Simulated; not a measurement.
Response of AgI to small distortions

```yaml
crystal:
  lattice:
    - [4.58000, 0.00000, 0.00000]
    - [-2.29000, 3.96640, 0.00000]
    - [0.00000, 0.00000, 7.51000]
  atoms:
    - { symbol: Ag, position: [0.33333, 0.66667, 0.00000] }
    - { symbol: Ag, position: [0.66667, 0.33333, 0.50000] }
    - { symbol: I, position: [0.33333, 0.66667, 0.37500] }
    - { symbol: I, position: [0.66667, 0.33333, 0.87500] }
```

Atom numbers follow the list: Ag1, Ag2, I3, I4.

The cell is COD entry 1011050, as deposited and not checked against the literature; nothing was relaxed. It is an old determination, and later ones may differ.

No spin–orbit coupling, which matters for the heavy atoms here.

Level of theory: DFT, PBE, all-electron LAPW, scalar-relativistic.

Sampling and basis: a Γ-centred 8×8×4 k mesh, Fermi–Dirac smearing of 0.01 eV, basis error target 0.5 meV/atom, no spin polarisation.

The unchanged cell is at 2.03 GPa.

x, y and z are the Cartesian axes of the cell as listed; fractional coordinates follow a strain, and an engineering shear is twice the off-diagonal strain component.

With this change (equal xy, yz and zx engineering shear strains of -3 %), what becomes of the energy and stress and forces and gap?

Energy change +4 meV/atom; stress change (xx, yy, zz, yz, xz, xy) 0.10, 0.07, 0.04, 0.33, 0.33, 0.61 GPa, compression positive; change of the force on I4 (-0.249, -0.098, -0.017) eV/Å; gap on the k mesh 1.36 → 1.32 eV.

With equal xy, yz and zx engineering shear strains of -1 %: energy change under 1 meV/atom; stress change (xx, yy, zz, yz, xz, xy) 0.01, 0.01, 0.00, 0.11, 0.11, 0.20 GPa, compression positive; change of the force on I4 (-0.078, -0.029, -0.002) eV/Å; gap on the k mesh 1.36 → 1.35 eV.

With equal xy, yz and zx engineering shear strains of +2 %: energy change +2 meV/atom; stress change (xx, yy, zz, yz, xz, xy) 0.04, 0.03, 0.02, -0.21, -0.21, -0.39 GPa, compression positive; change of the force on I4 (0.143, 0.049, -0.007) eV/Å; gap on the k mesh 1.36 → 1.34 eV.

With equal xy, yz and zx engineering shear strains of -2 %: energy change +2 meV/atom; stress change (xx, yy, zz, yz, xz, xy) 0.04, 0.03, 0.02, 0.22, 0.22, 0.40 GPa, compression positive; change of the force on I4 (-0.160, -0.062, -0.008) eV/Å; gap on the k mesh 1.36 → 1.33 eV.

With equal xy, yz and zx engineering shear strains of +1 %: energy change under 1 meV/atom; stress change (xx, yy, zz, yz, xz, xy) 0.01, 0.01, 0.00, -0.10, -0.10, -0.20 GPa, compression positive; change of the force on I4 (0.073, 0.026, -0.002) eV/Å; gap on the k mesh 1.36 → 1.35 eV.

With this change (equal xy, yz and zx engineering shear strains of +3 %), what becomes of the energy and stress and forces and gap?

Energy change +4 meV/atom; stress change (xx, yy, zz, yz, xz, xy) 0.09, 0.07, 0.04, -0.30, -0.31, -0.58 GPa, compression positive; change of the force on I4 (0.209, 0.069, -0.016) eV/Å; gap on the k mesh 1.36 → 1.33 eV.

Time and hardware: 7 timed runs behind this (inputs of 4 atoms) took 4.2 to 6.9 min of wall time each (median 5.7 min), on one thread of various Arm Neoverse and Intel Xeon processors. Launch command: `dft run input.yaml --threads 1 --pin off --max-ram 4096MiB --backend cpu --events-out ev --progress --plain --runs-dir out`. The hosts were shared with other jobs. The program was a development build.
